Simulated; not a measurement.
# YSi2Pt2: a Si atom hops into a vacancy

One Si atom is taken out of a 2×2×1 supercell of YSi2Pt2. How high is the barrier for its neighbour Si12, 2.49 Å away, to move into the hole? The program relaxes both ends, then the band.

The COD entry's cell or inner coordinates are ideal or old and differ from later refinements, so a difference from it is no clean test against experiment.

Program: an electronic-structure code. Level of theory: DFT PBE, plane waves, PAW, scalar-relativistic, no spin polarisation. These are calculated values, not measurements.

## (1) The system as given

The cell holds 19 atoms (Pt8Si7Y4): a = 8.305 Å, b = 8.305 Å, c = 5.710 Å, α = 68.68°, β = 68.68°, γ = 90.00°.

The empty site lies at (2.06, 6.24, 1.24) Å, and Si12 starts at (2.06, 6.23, -1.25) Å. All atoms were shaken by about 0.02 Å to break the symmetry.

Its coordinates follow in the input file.

## (2) The band

crystal.atoms is the first end and neb.final_atoms the second, which differs in Si12 alone.

Contents of input.yaml:

```yaml
crystal:
  lattice:
    - [0.0, 8.305022, 4.2e-07]
    - [8.305022, 0.0, 4.2e-07]
    - [2.07625575, 2.07625575, -4.89719979]
  atoms:
    - { symbol: "Y", position: [0.00127864, 0.00160752, 0.00042929] }
    - { symbol: Si, position: [0.18874114, 0.18560624, 0.24458073] }
    - { symbol: Si, position: [0.31643975, 0.31437274, 0.74743318] }
    - { symbol: Pt, position: [0.37141274, 0.12290263, 0.49711841] }
    - { symbol: Pt, position: [0.12357051, 0.37396208, 0.49971646] }
    - { symbol: "Y", position: [0.00059753, 0.49949573, -0.00505839] }
    - { symbol: Si, position: [0.18820767, 0.68606961, 0.24598946] }
    - { symbol: Si, position: [0.31100886, 0.81207986, 0.75471801] }
    - { symbol: Pt, position: [0.37884046, 0.62668359, 0.49949194] }
    - { symbol: Pt, position: [0.12289434, 0.87393214, 0.49948064] }
    - { symbol: "Y", position: [0.497208, -0.00293162, 0.00757147] }
    - { symbol: Si, position: [0.68566829, 0.1835668, 0.25572367] }
    - { symbol: Pt, position: [0.87987522, 0.12579782, 0.49379638] }
    - { symbol: Pt, position: [0.62482569, 0.37424014, 0.5009887] }
    - { symbol: "Y", position: [0.50394249, 0.50239438, -0.00099469] }
    - { symbol: Si, position: [0.68522481, 0.68795305, 0.25314046] }
    - { symbol: Si, position: [0.80983902, 0.81025291, 0.75433257] }
    - { symbol: Pt, position: [0.87799112, 0.62607913, 0.49699855] }
    - { symbol: Pt, position: [0.62588367, 0.87830943, 0.49983726] }
kpoints:
  mp_grid: { grid: [2, 2, 3] }
magnetization:
  spin_polarized: false
scf:
  occupations: { method: cold, width: 0.15 }
hamiltonian:
  pseudopotentials: { kind: paw }
  xc: pbe
basis:
  ecutwfc: 420
neb:
  images: 5
  relax_end_points: true
  climbing: true
  f_tol: 0.05
  max_iterations: 40
  order_check: false
  final_atoms:
    - { symbol: "Y", position: [0.00127864, 0.00160752, 0.00042929] }
    - { symbol: Si, position: [0.18874114, 0.18560624, 0.24458073] }
    - { symbol: Si, position: [0.31643975, 0.31437274, 0.74743318] }
    - { symbol: Pt, position: [0.37141274, 0.12290263, 0.49711841] }
    - { symbol: Pt, position: [0.12357051, 0.37396208, 0.49971646] }
    - { symbol: "Y", position: [0.00059753, 0.49949573, -0.00505839] }
    - { symbol: Si, position: [0.18820767, 0.68606961, 0.24598946] }
    - { symbol: Si, position: [0.31100886, 0.81207986, 0.75471801] }
    - { symbol: Pt, position: [0.37884046, 0.62668359, 0.49949194] }
    - { symbol: Pt, position: [0.12289434, 0.87393214, 0.49948064] }
    - { symbol: "Y", position: [0.497208, -0.00293162, 0.00757147] }
    - { symbol: Si, position: [0.81483276, 0.31146428, -0.25245247] }
    - { symbol: Pt, position: [0.87987522, 0.12579782, 0.49379638] }
    - { symbol: Pt, position: [0.62482569, 0.37424014, 0.5009887] }
    - { symbol: "Y", position: [0.50394249, 0.50239438, -0.00099469] }
    - { symbol: Si, position: [0.68522481, 0.68795305, 0.25314046] }
    - { symbol: Si, position: [0.80983902, 0.81025291, 0.75433257] }
    - { symbol: Pt, position: [0.87799112, 0.62607913, 0.49699855] }
    - { symbol: Pt, position: [0.62588367, 0.87830943, 0.49983726] }
```

Command:

```
$ dft run input.yaml --threads 4 --pin off --max-ram 8192MiB --backend cpu --events-out ev --progress --plain --runs-dir out
```

What it wrote, shortened:

```text
Warning: neb: disabling space-group detection — the band's intermediate images generally break the endpoint symmetry, so no spatial operation reduces the k-mesh or symmetrises the density, except that a semilocal band can use its path's symmetry ahead of convergence; time reversal is [...]
Warning: RAYON_NUM_THREADS=4 ignored (pool sized by the plan → 4); use --threads N
[...]
Pseudopotentials: kind: paw
Pseudopotential: Y, paw, valence charge 11, recommended cutoff 420 eV (normal), Y.paw
Pseudopotential: Si, paw, valence charge 4, recommended cutoff 420 eV (normal), Si.paw
Pseudopotential: Pt, paw, valence charge 18, recommended cutoff 420 eV (normal), Pt.paw
Functional definition: PBE
[...]
parallel-image band execution: 4 concurrent image workers
NEB image 0
Crystal: 19 atoms, lattice volume = 337.776 Å³
Basis set: ecut = 420 eV, 6603 PW (Γ), exchange–correlation on 120×120×80 points (8 copies of the dense FFT grid, shifted against one another)
Bands: 130, of which v1, the nominal top of the filled ones, is band 108 counted from 1 (107 counted from 0)
Symmetry: 1 space group operations
k-points: 8 of 12 (time reversal used)
[...]
SCF iter   1: F=—  HF=-120047.587018 eV  |F-HF|=—  |Δ(HF+E_count)|=         —  Δρ=3.64e-3  dr2=5.14e-2  ethr=1.77e-3  ⟨swp⟩=5.6  Hψ=3886  notcnv=0
[...]
NSCF: frozen V_eff on 8 k-points
NEB image 6
[...]
NSCF: frozen V_eff on 8 k-points
NEB end point (image 0): max|allowed force component| = 1.378e0 eV/Å (the criterion of neb.relax_end_points is 1.000e-2)
NEB end point (image 6): max|allowed force component| = 1.395e0 eV/Å (the criterion of neb.relax_end_points is 1.000e-2)
NEB image 0, for its relaxation
[...]
NEB image 0, for its relaxation
[...]
NEB image 0, for its relaxation
[...]
SCF iter   7: F=—  HF=-120047.874557 eV  |F-HF|=—  |Δ(HF+E_count)|=   5.97e-4  S|Δr|=    0.00e0  Δρ=1.41e-5  dr2=1.27e-6  ethr=5.16e-9  ⟨swp⟩=2.0  Hψ=1494  notcnv=0  defer=98
```

## (3) The log goes on

Output, continued, shortened:

```text
SCF iter   8: F=—  HF=-120047.874557 eV  |F-HF|=—  |Δ(HF+E_count)|=   8.12e-8  S|Δr|=    0.00e0  Δρ=4.84e-6  dr2=1.51e-7  ethr=5.86e-10  ⟨swp⟩=2.0  Hψ=1399  notcnv=0  defer=98
[...]
NEB image 0, for its relaxation
[...]
NEB image 0, for its relaxation
[...]
NEB image 0, for its relaxation
[...]
NEB image 0
[...]
NSCF: frozen V_eff on 8 k-points
NEB end point (image 0): relaxed in 39 SCF iterations, 0.418400 eV lower, largest move of an atom 0.218 Å; not tested for a saddle point
NEB image 6, for its relaxation
[...]
NEB image 6, for its relaxation
[...]
NEB image 6, for its relaxation
[...]
NEB image 6, for its relaxation
[...]
NEB image 6, for its relaxation
[...]
NEB image 6, for its relaxation
[...]
SCF iter   5: F=-120048.003465 eV  HF=-120048.003465 eV  |F-HF|=1.04e-8  |Δ(HF+E_count)|=   1.98e-8  S|Δr|=    0.00e0  Δρ=1.69e-6  dr2=1.93e-8  ethr=4.63e-11  ⟨swp⟩=4.0  Hψ=3141  notcnv=0
```

## (4) The log goes on

The log, continued, shortened:

```text
[...]
NEB image 6
[...]
SCF iter   1: F=—  HF=-120048.003490 eV  |F-HF|=—  |Δ(HF+E_count)|=         —  Δρ=1.88e-6  dr2=2.14e-8  ethr=9.87e-12  ⟨swp⟩=2.5  Hψ=3673  notcnv=0
[...]
NSCF: frozen V_eff on 8 k-points
NEB end point (image 6): relaxed in 38 SCF iterations, 0.388606 eV lower, largest move of an atom 0.195 Å; not tested for a saddle point
NEB image 1
[...]
NEB image 2
[...]
NEB image 3
[...]
NEB image 4
[...]
NEB image 5
[...]
SCF iter   7: F=-120047.752881 eV  HF=-120047.752881 eV  |F-HF|=4.63e-8  |Δ(HF+E_count)|=   7.83e-8  S|Δr|=    0.00e0  Δρ=3.40e-6  dr2=8.13e-8  ethr=4.63e-11  ⟨swp⟩=2.9  Hψ=3698  notcnv=0
[...]
NEB iter   1: max|band force component| = 4.287e-1 eV/Å  barrier→ = 0.8078 eV  barrier← = 0.8078 eV  CI = image 3  Δτ_max = 0.0845 Å  (58 SCF iters)
[...]
    - { symbol: Pt, position: [0.37798804980629463, 0.6222623301243193, 0.4994901794672808] }
    - { symbol: Pt, position: [0.12283923141921747, 0.877343086410322, 0.49957706275679675] }
    - { symbol: Y, position: [0.49807793010849344, -0.0025376857154251844, -0.0029300365022236294] }
    - { symbol: Si, position: [0.7503982289827702, 0.2497923027622048, -0.000457854247084686] }
    - { symbol: Pt, position: [0.8688138885366297, 0.13144494095269293, 0.4995063441562283] }
    - { symbol: Pt, position: [0.6320503361709803, 0.3681669360918707, 0.499660955034273] }
    - { symbol: Y, position: [0.4989517601341214, 0.5012668701603132, -0.0004512714250972021] }
    - { symbol: Si, position: [0.6924710232330229, 0.6870317307196409, 0.24111830951910795] }
    - { symbol: Si, position: [0.8083615911545285, 0.812576173289611, 0.7579686092411809] }
    - { symbol: Pt, position: [0.872527407764359, 0.6144233869644498, 0.5118191645732366] }
    - { symbol: Pt, position: [0.6283336473445081, 0.885200486901147, 0.4872268438594915] }
```

It took 9.1 min on 4 threads of Arm Neoverse N1, shared host; peak memory 2.6 GiB.

## (5) The band, image by image

Images 0 and 6 are the ends. Energies count from image 0; the path length is the program's own measure over all atoms.

```tsv
image	path (Å)	energy (eV)	Si12 x y z (Å)	band force (eV/Å)
0	0.000	0.0000	2.12 6.27 -1.05	-
1	0.353	0.1617	2.08 6.24 -0.72	0.028
2	0.706	0.5609	2.07 6.23 -0.36	0.048
3*	1.060	0.7526	2.07 6.23 0.00	0.043
4	1.413	0.5611	2.07 6.23 0.36	0.049
5	1.766	0.1620	2.06 6.22 0.73	0.028
6	2.119	0.0000	2.03 6.19 1.05	-
```

The star marks the climbing image.

image, energy (eV) and a bar:
```
        0      0.000 
        1      0.162 ######
        2      0.561 ######################
        3      0.753 ##############################
        4      0.561 ######################
        5      0.162 ######
        6      0.000
```

How the highest energy settled:

```tsv
iteration	highest image above image 0 (eV)	largest band force (eV/Å)
1	0.8078	0.429
2	0.7708	0.211
3	0.7526	0.049
```

The band as a trajectory file:

```xyz
19
Lattice="0.000 8.305 0.000 8.305 0.000 0.000 2.076 2.076 -4.897" Properties=species:S:1:pos:R:3 pbc="T T T" image=0 dE=0.0000
Y    -0.007    0.009   -0.031
Si    2.081    2.069   -1.173
Si    4.142    4.141   -3.725
Pt    2.078    4.194   -2.399
Pt    4.139    2.019   -2.487
Y     4.142   -0.007    0.005
Si    6.214    2.067   -1.178
Si    8.308    4.160   -3.777
Pt    6.223    4.163   -2.456
Pt    8.311    2.075   -2.457
Y    -0.001    4.156    0.014
Si    2.115    6.273   -1.048
Pt    2.094    8.301   -2.476
Pt    4.143    6.252   -2.477
Y     4.156    4.151   -0.031
Si    6.216    6.238   -1.174
Si    8.289    8.299   -3.725
Pt    6.166    8.296   -2.486
Pt    8.342    6.235   -2.401
19
Lattice="0.000 8.305 0.000 8.305 0.000 0.000 2.076 2.076 -4.897" Properties=species:S:1:pos:R:3 pbc="T T T" image=1 dE=0.1617
Y    -0.025    0.015   -0.009
Si    2.091    2.063   -1.196
Si    4.130    4.171   -3.733
Pt    2.074    4.229   -2.369
Pt    4.144    2.036   -2.504
Y     4.170    0.023   -0.016
Si    6.222    2.074   -1.176
Si    8.308    4.161   -3.766
Pt    6.210    4.175   -2.463
Pt    8.322    2.063   -2.464
Y    -0.024    4.134    0.007
Si    2.084    6.241   -0.722
Pt    2.101    8.250   -2.422
Pt    4.092    6.258   -2.423
Y     4.163    4.133   -0.009
Si    6.211    6.248   -1.196
Si    8.318    8.288   -3.733
Pt    6.184    8.301   -2.503
Pt    8.376    6.231   -2.369
19
Lattice="0.000 8.305 0.000 8.305 0.000 0.000 2.076 2.076 -4.897" Properties=species:S:1:pos:R:3 pbc="T T T" image=2 dE=0.5609
Y    -0.022    0.015   -0.001
Si    2.094    2.060   -1.193
Si    4.130    4.175   -3.725
Pt    2.072    4.230   -2.372
Pt    4.150    2.029   -2.506
Y     4.176    0.028   -0.017
Si    6.225    2.078   -1.168
Si    8.305    4.158   -3.750
Pt    6.207    4.177   -2.456
Pt    8.324    2.060   -2.456
Y    -0.028    4.130    0.010
Si    2.074    6.232   -0.359
Pt    2.114    8.242   -2.429
Pt    4.085    6.271   -2.430
Y     4.163    4.136   -0.002
Si    6.207    6.251   -1.193
Si    8.323    8.287   -3.725
Pt    6.176    8.308   -2.505
Pt    8.377    6.230   -2.373
19
Lattice="0.000 8.305 0.000 8.305 0.000 0.000 2.076 2.076 -4.897" Properties=species:S:1:pos:R:3 pbc="T T T" image=3 dE=0.7526
Y    -0.015    0.015    0.002
Si    2.094    2.059   -1.181
Si    4.130    4.175   -3.712
Pt    2.072    4.216   -2.385
Pt    4.151    2.018   -2.507
Y     4.174    0.027   -0.010
Si    6.226    2.078   -1.157
Si    8.303    4.155   -3.735
Pt    6.205    4.176   -2.446
Pt    8.324    2.057   -2.447
Y    -0.027    4.130    0.014
Si    2.074    6.231    0.002
Pt    2.129    8.253   -2.446
Pt    4.095    6.287   -2.447
Y     4.162    4.143    0.002
Si    6.206    6.252   -1.181
Si    8.322    8.287   -3.712
Pt    6.165    8.309   -2.506
Pt    8.363    6.230   -2.386
19
Lattice="0.000 8.305 0.000 8.305 0.000 0.000 2.076 2.076 -4.897" Properties=species:S:1:pos:R:3 pbc="T T T" image=4 dE=0.5611
Y    -0.015    0.022    0.006
Si    2.094    2.059   -1.168
Si    4.130    4.174   -3.699
Pt    2.074    4.205   -2.386
Pt    4.151    2.004   -2.520
Y     4.175    0.028   -0.005
Si    6.223    2.076   -1.142
Si    8.304    4.156   -3.724
Pt    6.204    4.174   -2.436
Pt    8.321    2.057   -2.437
Y    -0.029    4.129    0.022
Si    2.073    6.231    0.363
Pt    2.139    8.268   -2.463
Pt    4.110    6.297   -2.464
Y     4.169    4.142    0.006
Si    6.206    6.252   -1.168
Si    8.321    8.288   -3.700
Pt    6.151    8.309   -2.519
Pt    8.352    6.231   -2.387
19
Lattice="0.000 8.305 0.000 8.305 0.000 0.000 2.076 2.076 -4.897" Properties=species:S:1:pos:R:3 pbc="T T T" image=5 dE=0.1620
Y    -0.016    0.025    0.014
Si    2.093    2.063   -1.160
Si    4.133    4.171   -3.697
Pt    2.080    4.198   -2.389
Pt    4.150    2.005   -2.524
Y     4.171    0.024   -0.002
Si    6.220    2.073   -1.127
Si    8.307    4.160   -3.716
Pt    6.206    4.171   -2.429
Pt    8.318    2.059   -2.429
Y    -0.023    4.135    0.020
Si    2.063    6.221    0.726
Pt    2.132    8.281   -2.470
Pt    4.123    6.290   -2.470
Y     4.172    4.142    0.014
Si    6.210    6.251   -1.160
Si    8.318    8.291   -3.697
Pt    6.153    8.308   -2.523
Pt    8.345    6.237   -2.390
19
Lattice="0.000 8.305 0.000 8.305 0.000 0.000 2.076 2.076 -4.897" Properties=species:S:1:pos:R:3 pbc="T T T" image=6 dE=0.0000
Y    -0.008    0.007    0.036
Si    2.081    2.092   -1.167
Si    4.143    4.165   -3.719
Pt    2.085    4.215   -2.406
Pt    4.146    2.040   -2.493
Y     4.148    0.001   -0.010
Si    6.221    2.073   -1.115
Si    8.315    4.167   -3.714
Pt    6.218    4.158   -2.435
Pt    8.305    2.070   -2.435
Y     0.007    4.165   -0.001
Si    2.032    6.190    1.052
Pt    2.081    8.288   -2.417
Pt    4.130    6.239   -2.417
Y     4.154    4.150    0.036
Si    6.239    6.239   -1.168
Si    8.313    8.301   -3.720
Pt    6.187    8.304   -2.493
Pt    8.362    6.243   -2.407
```

## (6) Summary of results

```
                    quantity                                                                   value
      relaxation of the ends  0.418 eV lower, moves up to 0.22 Å; 0.389 eV lower, moves up to 0.20 Å
            barrier forwards                                                                 0.75 eV
           barrier backwards                                                                 0.75 eV
second end relative to first                                                                0.000 eV
               highest image                                                   3 of 0 to 6, climbing
             band iterations                                                                       3
```

In words: Along this path the system climbs 0.75 eV from the first end (29 kT at 300 K); with a typical attempt rate of 10^13 per second that is roughly 10^0 events a second. The ends differ by 1 meV at most. The input switches the test of curvatures off, so the top was not shown to be a first-order saddle. The top still moved by 18 meV in the last iteration, which bounds the digits to trust. In 19 atoms the vacancy feels its images, and neither cell size nor mesh was tested.
